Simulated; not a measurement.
## Nb₂O₅: field gradients at two levels of theory

Cell: a COD entry, its atoms then relaxed with PBE in this cell.

```cif
data_Nb2O5
_symmetry_space_group_name_H-M 'C2/c'
_symmetry_Int_Tables_number 15
_cell_length_a 12.7300
_cell_length_b 4.8800
_cell_length_c 5.5600
_cell_angle_alpha 90.000
_cell_angle_beta 105.050
_cell_angle_gamma 90.000
loop_
_atom_site_label
_atom_site_type_symbol
_atom_site_symmetry_multiplicity
_atom_site_Wyckoff_symbol
_atom_site_fract_x
_atom_site_fract_y
_atom_site_fract_z
Nb Nb 8 f 0.6396 0.2586 0.2479
O5 O 8 f 0.3922 0.9437 0.0334
O9 O 8 f 0.7943 0.0723 0.3718
O13 O 4 e 0.5000 0.4029 0.2500
```

One atom of each set is listed; the run and its k-mesh use a cell of 14 atoms with edges of 6.82, 6.82, 5.56 Å.

First run. Computed with an electronic-structure code: DFT, PBE, plane waves and PAW, scalar-relativistic, 420 eV cutoff, Γ-centred 5×5×5 k-points, Fermi–Dirac smearing 0.02 eV.

| site | V_zz (10²¹ V/m²) | η |
| --- | --- | --- |
| Nb | 6.19 | 0.47 |
| O5 | 1.24 | 0.59 |
| O9 | -3.37 | 0.31 |
| O13 | -2.14 | 0.87 |

Second run. The same atoms and settings, except that the functional is PBEsol.

**Question.** Given the first result, estimate the second.

**Answer.** 

```
site   V_zz     η  change of V_zz
  Nb   6.26  0.47           +0.07
  O5   1.20  0.51           -0.04
  O9  -3.26  0.27           +0.11
 O13  -2.05  0.81           +0.09
```

The largest change of V_zz is on O9, from -3.37 to -3.26. In per cent, |V_zz| changes by +1 on Nb, -4 to -3 on O (all sites that start above 0.5).

Without spin–orbit coupling (the program notes it for Nb) the gradients can shift by some per cent, and by up to a factor of two, as the program warns.
For the first run: At this cell the PBE pressure is 5 GPa, so with PBE the cell would grow if it were relaxed.

Timing: of two timed runs behind this (inputs of 14 atoms), the shorter took 6.8 s of wall time and the longer 21 s, on 4 threads of Intel Xeon Platinum 8488C (Sapphire Rapids). Launch command: `dft run input.yaml --threads 4 --pin off --max-ram 8192MiB --backend cpu --events-out ev --progress --plain --runs-dir out`. The hosts were shared with other jobs. The program was a development build.
